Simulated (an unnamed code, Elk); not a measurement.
CuCl: levels with and without spin–orbit coupling

```
CELL_PARAMETERS angstrom
3.91000 0.00000 0.00000
-1.95500 3.38616 0.00000
0.00000 0.00000 6.42000
ATOMIC_POSITIONS crystal
Cu 0.33333 0.66667 0.00000
Cu 0.66667 0.33333 0.50000
Cl 0.33333 0.66667 0.38500
Cl 0.66667 0.33333 0.88500
```

Atom numbers follow the list: Cu1, Cu2, Cl3, Cl4.

The cell is COD entry 9008865, as deposited and not checked against the literature; nothing was relaxed.

All numbers are computed: DFT, PBE, all-electron APW+lo, Dirac cores, scalar-relativistic bands (Elk 11.2.3 with local patches); DFT, PBE, all-electron APW+lo, Dirac cores, scalar-relativistic bands with second-variational spin-orbit coupling (Elk 11.2.3 with local patches).

Settings: a Γ-centred 9×9×5 k mesh, Fermi–Dirac smearing of 0.0816 eV, R·Kmax = 8 on the mean sphere radius, lmax = 10, no spin polarisation; local orbitals for empty d or f shells were added to the species files; the unnamed code's LAPW agrees with Elk's plain run of this crystal within 0.15 eV in the gap (where the two part, Elk's levels and gaps are left out).

Levels between -8 and 5 eV, each run counted from its own valence-band top. Scalar levels are listed once for both spins; with the coupling every spinor state is counted. Levels near the edges of the range can cross them.

Problem. At Γ (0.000, 0.000, 0.000) the scalar-relativistic levels are -6.19, -4.79 (×2), -4.74 (×2), -4.55, -1.40 (×2), -1.22 (×2), -1.15, -0.42 (×2), -0.22, 0.00 (×2), 0.44, 2.51. What are they with spin–orbit coupling?

Solution. -6.24 (×2), -4.86 (×2), -4.82 (×4), -4.76 (×2), -4.59 (×2), -1.47 (×2), -1.46 (×2), -1.40 (×2), -1.23 (×2), -1.12 (×2), -0.54 (×2), -0.39 (×2), -0.27 (×2), -0.08 (×2), 0.00 (×2), 0.39 (×2), 2.46 (×2).

Problem. At M (0.500, 0.000, 0.000) the scalar-relativistic levels are -6.20, -5.91, -5.22, -4.90, -4.75, -4.71, -1.49, -1.42, -1.28, -1.25, -1.20, -1.16, -0.98 (×2), -0.56, -0.56, 3.17, 3.87, 4.75. What are they with spin–orbit coupling?

Solution. -6.25 (×2), -5.96 (×2), -5.27 (×2), -4.95 (×2), -4.81 (×2), -4.75 (×2), -1.62 (×2), -1.47 (×2), -1.38 (×2), -1.33 (×2), -1.23 (×2), -1.15 (×2), -1.04 (×2), -0.98 (×2), -0.65 (×2), -0.53 (×2), 3.12 (×2), 3.82 (×2), 4.70 (×2).

Problem. At A (0.000, 0.000, 0.500) the scalar-relativistic levels are -5.49 (×2), -4.77 (×4), -1.30 (×4), -0.75 (×2), -0.22 (×4), 2.01 (×2). What are they with spin–orbit coupling?

Solution. -5.54 (×4), -4.84 (×4), -4.79 (×4), -1.40 (×4), -1.34 (×4), -0.78 (×4), -0.31 (×4), -0.21 (×4), 1.96 (×4).

Problem. Without the coupling the gap is 0.44 eV, direct at Γ. And with it?

Solution. 0.39 eV, direct at Γ (so small a gap may close at points that the mesh and path miss).

Wall times with 4 atoms in the input: unnamed code, 80 s on one thread (processor not recorded). Time covers all that its run computed. The unnamed code was a development build.
